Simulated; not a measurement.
# AlP (F-43m) in the unnamed code: further runs

The runs below take AlP through band structure, single point, equation of state, with HSE06.

All numbers are computed with the unnamed code; they aren't measurements. Logs are shortened: lines on timing, memory, paths and dates and some standing lists are left out, and cuts for length are marked.

**Experimental background.**

From a printed reference work, data compilation, for a bulk crystal of AlP at 4.2 K: band gap 2.505 eV (indirect).

How close the calculation comes is told below.

**1. The crystal as given**

It takes space group F-43m (No. 216, cubic). Conventional cell: a = 5.451 Å, b = 5.451 Å, c = 5.451 Å, α = 90.00°, β = 90.00°, γ = 90.00°. P (site symmetry -43m) has 4 Al at 2.36 Å as nearest neighbours. Al (site symmetry -43m) has 4 P at 2.36 Å as nearest neighbours.

**2. Band structure, HSE06**

The input, input:

```
crystal:
  lattice:
    - [0.0, 2.7255, 2.7255]
    - [2.7255, 0.0, 2.7255]
    - [2.7255, 2.7255, 0.0]
  atoms:
    - { symbol: P, position: [0.75, 0.75, 0.75] }
    - { symbol: Al, position: [0.0, 0.0, 0.0] }
hamiltonian:
  xc: hse06
  pseudopotentials: { kind: paw }
kpoints:
  mp_grid: { grid: [6, 6, 6] }
  band_path:
    path:
      - [[0.0, 0.0, 0.0], [0.5, 0.0, 0.5], [0.5, 0.25, 0.75], [0.375, 0.375, 0.75], [0.0, 0.0, 0.0], [0.5, 0.5, 0.5], [0.625, 0.25, 0.625], [0.5, 0.25, 0.75], [0.5, 0.5, 0.5], [0.375, 0.375, 0.75]]
      - [[0.625, 0.25, 0.625], [0.5, 0.0, 0.5]]
    npoints: 4
scf:
  occupations: { method: fermi_dirac, width: 0.05 }
  n_extra_bands: 6
output:
  forces: true
  stress: true
  eigenvalues: true
  fatbands: false
```

Potentials or basis: unnamed-code PAW.

Output:

```text
Warning: output.stress: scf.convergence.dr2_threshold = 1e-7 eV (the SCF's general default) is looser than the 2e-10 eV advised for a printed stress (1e-10 eV for each atom of the cell: 2). What an SCF threshold leaves in a stress goes as its square root, and in the free energy as the threshold itself, and one threshold admits the most on a small cell: of the crystals measured, under no hybrid functional and no lock of the moments, on runs that ended without the residual-converged pass, on stresses that held no estimate of that error, the worst erred by over 100 MPa in a component at 1e-7 eV an atom and by under 5 at 1e-10. Set scf.convergence.dr2_threshold to 2e-10 eV or tighter. The threshold is an SCF's pass mark: one that does not reach it within its budget of iterations ends unconverged, or closes short of it on a stop that the run arms, and scf.convergence.dr2_threshold's page says what that costs each kind of run
Warning: output.stress: scf.exx.energy_threshold = 1e-6 eV is looser than the 2e-8 eV advised for a stress under a hybrid functional (1e-8 eV for each atom of the cell: 2). Every SCF of the exchange loop can meet its threshold on dr2 while the loop round them stops early: no threshold on dr2 bounds what that leaves in the stress. Set scf.exx.energy_threshold to 2e-8 eV or tighter. The threshold is the loop's pass mark: a loop that does not reach it within its budget of cycles ends unconverged, and scf.exx.energy_threshold's page has the law
scf.n_extra_bands = 6 over 4 filled bands (N_el = 8.0): the run solves 10 bands
GPUs: using 1 of 1 available (devices: 1).
Engine: dft, x86_64-unknown-linux-gnu
Pseudopotentials: kind: paw
Pseudopotential: P, paw, valence charge 5, recommended cutoff 420 eV (normal), P.paw
Pseudopotential: Al, paw, valence charge 3, recommended cutoff 420 eV (normal), Al.paw
Functional definition: HSE06
  parameter a = 0.25
  parameter omega = 0.11/bohr
  exchange = pbe_x - a*pbe_x_sr(omega) + a*exact_x_sr(omega)
  correlation = pbe_c
device memory: the entry about to start is reckoned to put 0.4 GiB on a device that reports 72.8 GiB free (of which the cap on the GPU budget leaves the run 18.0 GiB)
GPU FFT provider: cuFFT
GPU libraries: cuBLAS 13.8.2, cuFFT 12.4.0, cuSOLVER 12.3.4
Crystal: 2 atoms, lattice volume = 40.492 Å³
Basis set: ecut = 420 eV, 749 PW (Γ), exchange–correlation on 54×54×54 points (8 copies of the dense FFT grid, shifted against one another)
Bands: 10, of which v1, the nominal top of the filled ones, is band 4 counted from 1 (3 counted from 0)
Symmetry: 24 space group operations
Space group: F-43m (ITA 216), of the structure as read, at distance tolerance 3.4e-5 Å
k-points: 16 of 216 (time reversal used)
Non-local potential: P, projectors of the file, l = 0: 2, l = 1: 2, l = 2: 2
Non-local potential: Al, projectors of the file, l = 0: 2, l = 1: 2, l = 2: 1
PAW form: soft (Blöchl's): semilocal exchange-correlation on the pseudo side does not see the compensation charge
PAW frozen core: P, regenerated for the run's functional, and the local potential with it (the file was generated under x = pbe(κ = 0.804, μ = 0.2195149727645171), c = pbe(β = 0.06672455060314922))
PAW frozen core: Al, regenerated for the run's functional, and the local potential with it (the file was generated under x = pbe(κ = 0.804, μ = 0.2195149727645171), c = pbe(β = 0.06672455060314922))
PAW one-centre angular grid: P, 110 points (default); XC on 64 Gauss nodes
PAW one-centre angular grid: Al, 110 points (default); XC on 64 Gauss nodes
Initial density: superposition of atomic densities (neutral atoms: chi_scale 0, normalization atom), corrected by the library's trained network
Initial wavefunctions: pseudopotential atomic-orbital guess
GPU buffer pool allocated for 19683 grid points (all kernels)
GPU transforms: local potential and band sums: pruned to the plane-wave sphere, on 25×25×25
Functional: x = pbe(κ = 0.804, μ = 0.2195149727645171), c = pbe(β = 0.06672455060314922), warm-up for x = pbe(κ = 0.804, μ = 0.2195149727645171) + 0.25 (exact − pbe) at short range (hse, ω = 0.20786987370883472 Å⁻¹), c = pbe(β = 0.06672455060314922); HSE06 as pw.x's `hse` composes it (authors' and Libxc's form: `xc: wpbeh`)
SCF iter   1: F=—  HF=-1294.418036 eV  |F-HF|=—  |Δ(HF+E_count)|=         —  Δρ=1.19e-3  dr2=9.82e-4  ethr=1.77e-3  ⟨swp⟩=10.4  Hψ=906  notcnv=0
preconditioner: auto → none  [insulator: Δε(μ)=1.548 eV  Ē_g=11.527 eV  σ=0.050 eV  W_gap=1.00  n_scr=8 (ndim 8)  ℏωp=16.5 eV  f_vac=0.000  D(μ)=0.00/eV (n_scr^D=0)]
iter 2 solved again at ethr=5.19e-7 eV; its pass at ethr=1.23e-5 eV (dr2=4.15e-5 eV) is discarded
SCF iter   2: F=-1294.417964 eV  HF=-1294.417922 eV  |F-HF|=4.21e-5  |Δ(HF+E_count)|=   1.14e-4  Δρ=3.50e-4  dr2=4.18e-5  ethr=5.19e-7  ⟨swp⟩=2.8  Hψ=612  notcnv=0  defer=1
SCF 1 stopped early in 2 iterations: F = -1294.417964 eV  dr2 = 4.18e-5
device memory: the entry about to start is reckoned to put 1.0 GiB on a device that reports 70.6 GiB free (of which the cap on the GPU budget leaves the run 18.0 GiB)
GPU FFT provider: cuFFT
GPU libraries: cuBLAS 13.8.2, cuFFT 12.4.0, cuSOLVER 12.3.4
Initial density: handed on by an earlier stage of this run
Initial wavefunctions: those handed on with the density
GPU buffer pool allocated for 19683 grid points (all kernels)
GPU transforms: local potential and band sums: pruned to the plane-wave sphere, on 25×25×25
Functional: x = pbe(κ = 0.804, μ = 0.2195149727645171) + 0.25 (exact − pbe) at short range (hse, ω = 0.20786987370883472 Å⁻¹), c = pbe(β = 0.06672455060314922); HSE06 as pw.x's `hse` composes it (authors' and Libxc's form: `xc: wpbeh`)
Exchange kernel: α = 0.2500, screened, ω = 0.2079 Å⁻¹, Wigner–Seitz truncation, v(0) = 1046.4282 eV·Å³, q-mesh 6×6×6, nearest image of the exchange supercell L = 23.13 Å, pair-density grid 15×15×15, without the augmentation charges, whose exchange is taken in its separable form by FFT convolution over the k-point mesh (sized by the pseudopotential files, 24×24×24 at the most), smooth part of the exact exchange by density-matrix convolution in up to 1.82 GiB of GPU memory as planned if the GPU has room (build and FFT work areas not counted)
Frozen-core exchange: fock
SCF iter   1: F=—  HF=-1295.437279 eV  |F-HF|=—  |Δ(HF+E_count)|=         —  Δρ=2.36e-3  dr2=2.07e-3  ethr=5.23e-6  ⟨swp⟩=7.4  Hψ=793  notcnv=0
preconditioner: auto → none  [insulator: Δε(μ)=2.224 eV  Ē_g=13.057 eV  σ=0.050 eV  W_gap=1.00  n_scr=8 (ndim 8)  ℏωp=16.5 eV  f_vac=0.000  D(μ)=0.00/eV (n_scr^D=0)]
SCF iter   2: F=—  HF=-1295.436326 eV  |F-HF|=—  |Δ(HF+E_count)|=   9.53e-4  Δρ=1.10e-3  dr2=5.33e-4  ethr=5.23e-6  ⟨swp⟩=2.9  Hψ=264  notcnv=0
SCF iter   3: F=—  HF=-1295.438046 eV  |F-HF|=—  |Δ(HF+E_count)|=   1.72e-3  Δρ=4.12e-4  dr2=6.91e-5  ethr=4.07e-6  ⟨swp⟩=3.2  Hψ=267  notcnv=0
SCF iter   4: F=—  HF=-1295.438024 eV  |F-HF|=—  |Δ(HF+E_count)|=   2.15e-5  Δρ=5.54e-5  dr2=4.26e-6  ethr=7.62e-7  ⟨swp⟩=2.1  Hψ=226  notcnv=0
SCF iter   5: F=-1295.438046 eV  HF=-1295.438047 eV  |F-HF|=3.98e-7  |Δ(HF+E_count)|=   2.27e-5  Δρ=5.27e-5  dr2=1.09e-6  ethr=1.11e-8  ⟨swp⟩=4.8  Hψ=589  notcnv=0
SCF 2 stopped early in 5 iterations: F = -1295.438046 eV  dr2 = 1.09e-6
hybrid outer 1: dexx = +2.161e-3 eV, tail = 3.01e-6 eV
GPU FFT provider: cuFFT
GPU libraries: cuBLAS 13.8.2, cuFFT 12.4.0, cuSOLVER 12.3.4
GPU buffer pool allocated for 19683 grid points (all kernels)
GPU transforms: local potential and band sums: pruned to the plane-wave sphere, on 25×25×25
Exchange kernel: α = 0.2500, screened, ω = 0.2079 Å⁻¹, Wigner–Seitz truncation, v(0) = 1046.4282 eV·Å³, q-mesh 6×6×6, nearest image of the exchange supercell L = 23.13 Å, pair-density grid 15×15×15, without the augmentation charges, whose exchange is taken in its separable form by FFT convolution over the k-point mesh (sized by the pseudopotential files, 24×24×24 at the most), smooth part of the exact exchange by density-matrix convolution in up to 1.82 GiB of GPU memory as planned if the GPU has room (build and FFT work areas not counted)
Frozen-core exchange: fock
SCF iter   1: F=—  HF=-1295.438059 eV  |F-HF|=—  |Δ(HF+E_count)|=         —  Δρ=1.06e-5  dr2=4.05e-8  ethr=1.88e-7  ⟨swp⟩=4.0  Hψ=367  notcnv=0
preconditioner: auto → none  [insulator: Δε(μ)=2.256 eV  Ē_g=13.063 eV  σ=0.050 eV  W_gap=1.00  n_scr=8 (ndim 8)  ℏωp=16.5 eV  f_vac=0.000  D(μ)=0.00/eV (n_scr^D=0)]
SCF iter   2: F=-1295.438059 eV  HF=-1295.438059 eV  |F-HF|=3.29e-10  |Δ(HF+E_count)|=   9.62e-9  Δρ=3.45e-6  dr2=4.10e-9  ethr=4.90e-10  ⟨swp⟩=3.8  Hψ=303  notcnv=0
SCF 3 converged in 2 iterations: F = -1295.438059 eV  dr2 = 4.10e-9
  Residual-converged pass: ⟨swp⟩=3.1  Hψ=280  notcnv=0  max |occ|·‖R‖ = 2.0e-6 eV (tolerance 2.4e-6 eV)  dr2=4.34e-9  dr2_onsite=1.86e-10  max |Δocc| = 4.9e-19
hybrid outer 2: dexx = +1.653e-8 eV, tail = 8.79e-9 eV, Δε = 1.33e-3 eV (about 1.20e-4 eV left of the loop's levels)
device memory: the entry about to start is reckoned to put 0.3 GiB on a device that reports 73.2 GiB free (of which the cap on the GPU budget leaves the run 18.0 GiB)
NSCF: frozen V_eff on 42 k-points, pencils in batches of 32, up to order 48
hybrid SCF converged: 2 outer / 7 inner (+2 warm-up), last move |dexx| = 1.65e-8 eV, tail = 8.79e-9 eV
Stability not checked: this state was not tested for a lower state beside it, because the functional holds exact exchange (a hybrid, or Hartree-Fock), whose exchange loop this test does not read (fock_operator; see scf.lower_state_search)
Free energy (F): -1295.438059 eV
Frozen-core exchange: fock
Harris-Foulkes:  -1295.438059 eV  (|F-HF|=3.29e-10)
Internal energy: -1295.438059 eV  (E = F + TS)
E sigma→0 (E₀):  -1295.438059 eV
Fermi energy:    5.749007 eV
--- Per-component energies (eV) ---
  E_band       = -2.260930
  E_kinetic    = 94.220251
  E_local      = -81.317585  (includes V_loc(G=0)·N_el)
  E_nonlocal   = 43.921806
  E_hartree    = 24.985973
  E_xc         = -83.106054
  E_vxc        = -73.706939  (∫ρ·V_xc dr)
  E_exx        = -11.891977  (= α·E_x^exact, valence–valence)
  E_paw        = -1044.456058  (= ΣΔE_a)
  E_vpaw       = -11.566587  (= ΣTr[D̂ρ^β])
  E_aug_tail   = 0.000001  (compensation charges beyond the density's cutoff)
  E_ewald      = -237.673915
  E_core_change = -0.120500  (= ΣΔE_core)
  E_smearing   = -0.000000  (= −TS)
  E_closure    = -0.000001  (closes the sum)
  Σ components = -1295.438059   (vs F -1295.438059, Δ=-2.27e-13)
--- Forces (eV/Å), atoms counted from 1 ---
  atom   1  P      0.00000000     0.00000000     0.00000000
  atom   2  Al    -0.00000000     0.00000000     0.00000000
  max |Σ_I F_I| component: 1.30e-16 eV/Å
--- Stress (GPa, compression-positive) ---
        1.298625      -0.000000      -0.000000
        0.000000       1.298625       0.000000
       -0.000000       0.000000       1.298625
  P = ⅓ Tr σ = 1.2986 GPa (12.986 kbar)
--- Band table (eV; the first three rows and the last of 16) ---
  k-point 0: bands = ["-8.1602", "4.6201", "4.6201", "4.6201", "8.9152", "10.1360", "10.1360", "10.1360", "14.5783", "14.5783"]
  k-point 1: bands = ["-7.8234", "2.6146", "4.3585", "4.3585", "9.1937", "10.6023", "10.6023", "11.3256", "13.8832", "13.8832"]
  k-point 2: bands = ["-6.9440", "-0.1450", "3.9480", "3.9480", "8.5674", "10.6282", "10.6282", "13.6811", "14.9056", "14.9056"]
  k-point 15: bands = ["-5.5050", "-0.9315", "1.4295", "1.7187", "8.7119", "9.8365", "13.4202", "13.8038", "17.2682", "17.9922"]
```

Wall time 44 s (1 × NVIDIA H100 80GB HBM3 with 2 threads of AMD EPYC 7R13 (Zen 3), shared host); peak memory 1.6 GiB.

What came out:

| Item | Value |
| --- | --- |
| Free energy | -1295.4381 eV |
| Pressure | 1.3 GPa |
| Band gap on the k mesh | 2.26 eV, indirect (least direct gap 4.30 eV) |
| Band gap along the path | 2.26 eV, indirect (least direct gap 4.30 eV) |

Levels at the corners of the path, in eV from the valence-band top:
| point | band 2 | band 3 | band 4 | band 5 | band 6 | band 7 |
| --- | --- | --- | --- | --- | --- | --- |
| Γ | 0.00 | 0.00 | 0.00 | 4.30 | 5.52 | 5.52 |
| X | -5.86 | -2.32 | -2.32 | 2.26 | 3.24 | 12.50 |
| W | -5.41 | -3.48 | -3.06 | 5.15 | 7.07 | 7.08 |
| K | -5.53 | -3.75 | -1.91 | 3.19 | 6.06 | 9.68 |
| Γ | 0.00 | 0.00 | 0.00 | 4.30 | 5.52 | 5.52 |
| L | -6.11 | -0.84 | -0.84 | 3.69 | 5.75 | 5.75 |
| U | -5.53 | -3.75 | -1.91 | 3.19 | 6.06 | 9.68 |
| W | -5.41 | -3.48 | -3.06 | 5.15 | 7.07 | 7.08 |
| L | -6.11 | -0.84 | -0.84 | 3.69 | 5.75 | 5.75 |
| K | -5.53 | -3.75 | -1.91 | 3.19 | 6.06 | 9.68 |
| U | -5.53 | -3.75 | -1.91 | 3.19 | 6.06 | 9.68 |
| X | -5.86 | -2.32 | -2.32 | 2.26 | 3.24 | 12.50 |

Caveat: the PAW data sets come from PBE, with cores solved anew for the run's functional, which leaves a small shift of forces and pressure; the thresholds are loose for stress.

**3. Single point, HSE06, 19.03 Å³/atom (volume scaled by 0.94)**

The input, input:

```
crystal:
  lattice:
    - [0.0, 2.6698619393, 2.6698619393]
    - [2.6698619393, 0.0, 2.6698619393]
    - [2.6698619393, 2.6698619393, 0.0]
  atoms:
    - { symbol: P, position: [0.75, 0.75, 0.75] }
    - { symbol: Al, position: [0.0, 0.0, 0.0] }
hamiltonian:
  xc: hse06
  pseudopotentials: { kind: paw }
kpoints:
  mp_grid: { grid: [6, 6, 6] }
scf:
  occupations: { method: fermi_dirac, width: 0.05 }
output:
  forces: true
  stress: true
  eigenvalues: true
```

Potentials or basis: unnamed-code PAW.

It took 10 s on 1 × NVIDIA H100 80GB HBM3 with 2 threads of AMD EPYC 7R13 (Zen 3), shared host; peak memory 1.5 GiB.

Results (log left out):

```yaml
Free_energy: -1295.3700 eV
Pressure: 8.0 GPa
Band_gap_on_the_k_mesh: 2.13 eV, indirect (least direct gap 4.59 eV)
```

Caveat: the PAW data sets come from PBE, with cores solved anew for the run's functional, which leaves a small shift of forces and pressure; the thresholds are loose for stress.

**4. Single point, HSE06, 19.44 Å³/atom (volume scaled by 0.96)**

input, as its differences from that of step 3:

```diff
@@ -2,5 +2,5 @@
   lattice:
-    - [0.0, 2.6698619393, 2.6698619393]
-    - [2.6698619393, 0.0, 2.6698619393]
-    - [2.6698619393, 2.6698619393, 0.0]
+    - [0.0, 2.6886644034, 2.6886644034]
+    - [2.6886644034, 0.0, 2.6886644034]
+    - [2.6886644034, 2.6886644034, 0.0]
   atoms:
```

It took 10 s on 1 × NVIDIA H100 80GB HBM3 with 2 threads of AMD EPYC 7R13 (Zen 3), shared host; peak memory 1.5 GiB.

It converged, with:

```
Free energy            : -1295.4042 eV
Pressure               : 5.5 GPa
Band gap on the k mesh : 2.17 eV, indirect (least direct gap 4.59 eV)
```

Caveat: the PAW data sets come from PBE, with cores solved anew for the run's functional, which leaves a small shift of forces and pressure; the thresholds are loose for stress.

**5. Single point, HSE06, 19.84 Å³/atom (volume scaled by 0.98)**

input, as its differences from that of step 4:

```diff
@@ -2,5 +2,5 @@
   lattice:
-    - [0.0, 2.6886644034, 2.6886644034]
-    - [2.6886644034, 0.0, 2.6886644034]
-    - [2.6886644034, 2.6886644034, 0.0]
+    - [0.0, 2.7072075025, 2.7072075025]
+    - [2.7072075025, 0.0, 2.7072075025]
+    - [2.7072075025, 2.7072075025, 0.0]
   atoms:
```

Run time: 9.9 s. Hardware: 1 × NVIDIA H100 80GB HBM3 with 2 threads of AMD EPYC 7R13 (Zen 3), shared host; peak memory 1.5 GiB.

The run converged. Its results:

```yaml
Free_energy: -1295.4265 eV
Pressure: 3.3 GPa
Band_gap_on_the_k_mesh: 2.22 eV, indirect (least direct gap 4.48 eV)
```

Caveat: the PAW data sets come from PBE, with cores solved anew for the run's functional, which leaves a small shift of forces and pressure; the thresholds are loose for stress.

**6. Single point, HSE06, 20.25 Å³/atom**

input, as its differences from that of step 5:

```diff
@@ -2,5 +2,5 @@
   lattice:
-    - [0.0, 2.7072075025, 2.7072075025]
-    - [2.7072075025, 0.0, 2.7072075025]
-    - [2.7072075025, 2.7072075025, 0.0]
+    - [0.0, 2.7255, 2.7255]
+    - [2.7255, 0.0, 2.7255]
+    - [2.7255, 2.7255, 0.0]
   atoms:
```

Potentials or basis: unnamed-code PAW.

It took 11 s on 1 × NVIDIA H100 80GB HBM3 with 2 threads of AMD EPYC 7R13 (Zen 3), shared host; peak memory 1.5 GiB.

The run converged. Its results:

| Quantity | Value |
| --- | --- |
| Free energy | -1295.4381 eV |
| Pressure | 1.3 GPa |
| Band gap on the k mesh | 2.26 eV, indirect (least direct gap 4.30 eV) |

Caveat: the PAW data sets come from PBE, with cores solved anew for the run's functional, which leaves a small shift of forces and pressure; the thresholds are loose for stress.

**7. Single point, HSE06, 20.65 Å³/atom (volume scaled by 1.02)**

input, as its differences from that of step 6:

```diff
@@ -2,5 +2,5 @@
   lattice:
-    - [0.0, 2.7255, 2.7255]
-    - [2.7255, 0.0, 2.7255]
-    - [2.7255, 2.7255, 0.0]
+    - [0.0, 2.7435501949, 2.7435501949]
+    - [2.7435501949, 0.0, 2.7435501949]
+    - [2.7435501949, 2.7435501949, 0.0]
   atoms:
```

It took 11 s on 1 × NVIDIA H100 80GB HBM3 with 2 threads of AMD EPYC 7R13 (Zen 3), shared host; peak memory 1.6 GiB.

It converged, with:

| Quantity | Value |
| --- | --- |
| Free energy | -1295.4399 eV |
| Pressure | -0.5 GPa |
| Band gap on the k mesh | 2.29 eV, indirect (least direct gap 4.11 eV) |

Caveat: the PAW data sets come from PBE, with cores solved anew for the run's functional, which leaves a small shift of forces and pressure; the thresholds are loose for stress.

**8. Single point, HSE06, 21.06 Å³/atom (volume scaled by 1.04)**

input, as its differences from that of step 7:

```diff
@@ -2,5 +2,5 @@
   lattice:
-    - [0.0, 2.7435501949, 2.7435501949]
-    - [2.7435501949, 0.0, 2.7435501949]
-    - [2.7435501949, 2.7435501949, 0.0]
+    - [0.0, 2.7613659551, 2.7613659551]
+    - [2.7613659551, 0.0, 2.7613659551]
+    - [2.7613659551, 2.7613659551, 0.0]
   atoms:
```

Wall time 12 s (1 × NVIDIA H100 80GB HBM3 with 2 threads of AMD EPYC 7R13 (Zen 3), shared host); peak memory 1.6 GiB.

Results (log left out):

```
Free energy            : -1295.4330 eV
Pressure               : -2.2 GPa
Band gap on the k mesh : 2.33 eV, indirect (least direct gap 3.94 eV)
```

Caveat: the PAW data sets come from PBE, with cores solved anew for the run's functional, which leaves a small shift of forces and pressure; the thresholds are loose for stress.

**9. Single point, HSE06, 21.46 Å³/atom (volume scaled by 1.06)**

input, as its differences from that of step 8:

```diff
@@ -2,5 +2,5 @@
   lattice:
-    - [0.0, 2.7613659551, 2.7613659551]
-    - [2.7613659551, 0.0, 2.7613659551]
-    - [2.7613659551, 2.7613659551, 0.0]
+    - [0.0, 2.7789547475, 2.7789547475]
+    - [2.7789547475, 0.0, 2.7789547475]
+    - [2.7789547475, 2.7789547475, 0.0]
   atoms:
@@ -19 +19,5 @@
   eigenvalues: true
+  write_density: true
+  write_potential: true
+  elf: true
+  volumetric_format: npy
```

Potentials or basis: unnamed-code PAW.

It took 10 s on 1 × NVIDIA H100 80GB HBM3 with 2 threads of AMD EPYC 7R13 (Zen 3), shared host; peak memory 1.6 GiB.

It converged, with:

- Free energy: -1295.4181 eV
- Pressure: -3.7 GPa
- Band gap on the k mesh: 2.36 eV, indirect (least direct gap 3.77 eV)

Caveat: the PAW data sets come from PBE, with cores solved anew for the run's functional, which leaves a small shift of forces and pressure; the thresholds are loose for stress.

**10. Equation of state, HSE06**

Potentials or basis: unnamed-code PAW.

This step only gathers the single runs of the series.

What came out:

```yaml
Equilibrium_volume: 20.53 Å³/atom
Bulk_modulus: 91 GPa
Pressure_derivative_of_the_bulk_modulus: 4.0
```

Energy against volume, from the lowest point:
```
volume (Å³/atom)  energy (meV/atom)
          19.031              34.96
          19.436              17.88
          19.841               6.72
          20.246               0.93
          20.651               0.00
          21.056               3.46
          21.461              10.92
```

Caveat: the PAW data sets were made with another functional, which shifts forces and pressure a little. Zero-point motion and thermal expansion aren't in these numbers.

**11. How close it comes**

Step 2. A measured gap of AlP is 2.505 eV (indirect; 4.2 K; a printed reference work, data compilation); the calculated 2.26 eV misses it by -0.25 eV. The value is that of HSE06, without temperature or zero-point motion.
